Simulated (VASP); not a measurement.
The system is InTe.

```
Te In
1.0
     0.00000    3.08000    3.08000
     3.08000    0.00000    3.08000
     3.08000    3.08000    0.00000
Te In
1 1
Direct
  0.50000 0.50000 0.50000
  0.00000 0.00000 0.00000
```

| Property | Result |
| --- | --- |
| Program | VASP 6.6.1 |
| Task | relaxation of cell and atoms |
| Functional | BLYP |
| Dispersion | D4 |
| Potentials or basis | VASP PAW PBE potentials, release 64 (Te, In_d) |
| Cutoff | 600 eV |
| k mesh | 8 × 8 × 8 |
| Occupations | fermi-dirac, width 0.05 eV |
| Spin | no spin polarisation |

At the start: pressure 2.7 GPa; volume 29.22 Å³/atom.

Where does the relaxation end?

Over 6 steps the energy falls by 13.7 meV/atom and the volume is 30.95 Å³/atom (+5.9 %); space group Fm-3m (No. 225, to 0.05 Å).

Step by step:
| step | energy change (eV) | largest force (eV/Å) | pressure (GPa) | volume (Å³) |
| --- | --- | --- | --- | --- |
| 1 | 0.0000 | 0.0000 | 2.70 | 58.44 |
| 2 | -0.0261 | 0.0000 | -0.50 | 62.70 |
| 3 | -0.0275 | 0.0000 | 0.03 | 61.89 |
| 4 | -0.0275 | 0.0000 | -0.07 | 61.96 |
| 5 | -0.0275 | 0.0000 | 0.03 | 61.84 |
| 6 | -0.0275 | 0.0000 | -0.01 | 61.89 |

Final structure:
```
Te In
1.0
     0.00000    3.13956    3.13956
     3.13956    0.00000    3.13956
     3.13956    3.13956    0.00000
Te In
1 1
Cartesian
  3.1396 3.1396 3.1396
  3.1396 6.2791 3.1396
```

Caveat: the PAW data sets were made with another functional, which shifts forces and pressure a little; pairwise dispersion overbinds metals, which lowers pressure and volume.

Time and hardware: the BLYP+D4 cell relaxation behind this (2 atoms in its input) needed 2.3 min on one MPI rank of Intel Xeon Platinum 8488C (Sapphire Rapids). The command was `mpirun -np 1 vasp_std > vasp.out`. The host was shared, so the time is rough.
